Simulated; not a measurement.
A 6-atom cell of BaHCl started from a crystallographic database with hydrogen sites as listed, relaxed with r2SCAN. It is tetragonal, P4/nmm (No. 129); conventional cell a = 4.400 Å, c = 7.238 Å, 23.35 Å³ an atom. Ba has 4 H at 2.66 Å and 5 Cl at 3.23–3.27 Å; H has 4 Ba at 2.66 Å and 4 Cl at 3.33 Å; Cl has 5 Ba at 3.23–3.27 Å and 4 H at 3.33 Å.

The axes x, y and z are those of this cell:
```
Ba H Cl
1.0
     4.40000    0.00000    0.00000
     0.00000    4.40000    0.00000
     0.00000    0.00000    7.23772
Ba H Cl
2 2 2
Direct
  0.00000 0.50000 0.20748
  0.50000 0.00000 0.79252
  0.00000 0.00000 0.00000
  0.50000 0.50000 0.00000
  0.00000 0.50000 0.65396
  0.50000 0.00000 0.34604
```

Unstrained: PBE gives a direct gap of 3.415 eV at Z. The r2SCAN gap is direct at Z: 3.790 eV. The HSE06 gap is direct at Z: 4.519 eV. Meshes: PBE 6×6×4, r2SCAN 6×6×4, HSE06 4×4×2. Strains are changes of length per length. After each strain the atoms were relaxed again with r2SCAN in this cell and within any symmetry left, so distortions that break it or need a larger cell weren't tested; points keep the names that they have in the unstrained zone. No spin polarisation and no zero-point or thermal motion.

**Question.** Apply biaxial -5.75 % in x and y, z held. How far does the gap move, against the unstrained cell?

**Answer.** PBE: the gap goes from 3.415 to 3.057 eV (-0.358 eV). r2SCAN: the gap goes from 3.790 to 3.436 eV (-0.355 eV). HSE06: the gap goes from 4.519 to 4.160 eV (-0.359 eV). The r2SCAN energy rises by 50.1 meV an atom.

**Question.** Estimate what isotropic +5.75 % on every length does to the gap.

**Answer.** PBE: the gap goes from 3.415 to 3.759 eV (+0.344 eV); it turns from direct (Z) to indirect ((0, 0.271, -1/2) → Z); least and direct gap lie within 0.04 eV, so its kind isn't settled. r2SCAN: the gap goes from 3.790 to 4.140 eV (+0.349 eV); least and direct gap lie within 0.04 eV, so its kind isn't settled. HSE06: the gap goes from 4.519 to 4.803 eV (+0.285 eV); it turns from direct (Z) to indirect ((0, 1/4, -1/2) → Z); least and direct gap lie within 0.04 eV, so its kind isn't settled. The r2SCAN energy rises by 64.8 meV an atom.

**Question.** Estimate what uniaxial +4.86 % along x, other directions held does to the gap.

**Answer.** PBE: the gap goes from 3.415 to 3.552 eV (+0.137 eV). r2SCAN: the gap goes from 3.790 to 3.927 eV (+0.137 eV). HSE06: the gap goes from 4.519 to 4.655 eV (+0.136 eV). The r2SCAN energy rises by 10.4 meV an atom.

Spin-orbit coupling is left out.

Where an edge lies off the special points, it is a point of the mesh or the k point where a search put PBE's edge or least direct gap, reused for the other functionals, whose own edges may lie a little apart.

The meshes of the hybrids are coarse, so their gaps aren't converged to the digits shown.

Wall times with 6 atoms in the input: PBE single point (4 runs), 1.8 to 2.9 s each; r2SCAN single point (4 runs), 3.9 to 7.7 s each; HSE06 single point (4 runs), 30 to 43 s each. They ran on 4 threads of Arm Neoverse V2. Launch command: `dft run input.yaml --threads 4 --pin off --max-ram 4608MiB --backend cpu --events-out ev --progress --plain --runs-dir out`. This isn't a like-for-like benchmark. The hosts were shared, so the times are rough. The program was a development build.
